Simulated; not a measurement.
# Ge3N4 and a variant

Base: a structure deposited in the COD, whose atoms a relaxation with PBE at fixed cell left in place.

```xyz
14
Lattice="0.0000 4.1546 4.1546 4.1546 0.0000 4.1546 4.1546 4.1546 0.0000" Properties=species:S:1:pos:R:3 pbc="T T T"
Ge    1.0386    1.0386    1.0386
Ge    1.0386    3.1159    3.1159
Ge    3.1159    3.1159    1.0386
Ge    3.1159    1.0386    3.1159
Ge    4.1546    4.1546    4.1546
Ge    6.2318    6.2318    6.2318
N     7.3386    7.3386    7.3386
N     3.0478    5.2613    5.2613
N     5.1251    5.1251    7.3386
N     5.2613    3.0478    5.2613
N     7.3386    5.1251    5.1251
N     3.0478    3.0478    3.0478
N     5.1251    7.3386    5.1251
N     5.2613    5.2613    3.0478
```

Sites (sets of like atoms) are named by element and the number of their first atom in this list.

Level of theory: DFT, PBE, plane waves and PAW, scalar-relativistic, 420 eV cutoff, Γ-centred 6×6×6 k-points, Fermi–Dirac smearing 0.02 eV.

(1) Variant: z stretched by 3 %, ions relaxed. What happens to the gradients (10²¹ V/m²)?

Answers

(1) 

| site | atoms | V_zz base | η base | V_zz variant | η variant |
| --- | --- | --- | --- | --- | --- |
| Ge1 | 1, 2, 3, 4 | -0.23 | 0.00 | 2.92 | 0.11 |
| Ge5 | 5, 6 | 0.00 | – | -0.91 | 0.00 |
| N | 7, 8, 9, 10, 11, … | 4.23 | 0.00 | 4.33 | 0.07 |

The largest change of V_zz along a kept axis is on Ge5, from 0.00 to -0.91. The whole tensor moves most on Ge1, by 2.91 along its most changed direction. Small gradients that grow severalfold: Ge1 (-0.23 to 2.92). In per cent, |V_zz| changes by +2 on N (all sites that start above 0.5). On Ge1 the largest principal value lies along another axis in the second run, so the two V_zz can't be compared directly.

For the variant: At this changed cell the PBE pressure is -5 GPa.

Time and hardware: of two timed runs behind this (inputs of 14 atoms), the shorter took 2.7 s of wall time and the longer 5.2 s, on 4 threads of AMD EPYC 9R45 (Zen 5). Launch command: `dft run input.yaml --threads 4 --pin off --max-ram 8192MiB --backend cpu --events-out ev --progress --plain --runs-dir out`. The hosts were shared with other jobs. The program was a development build.
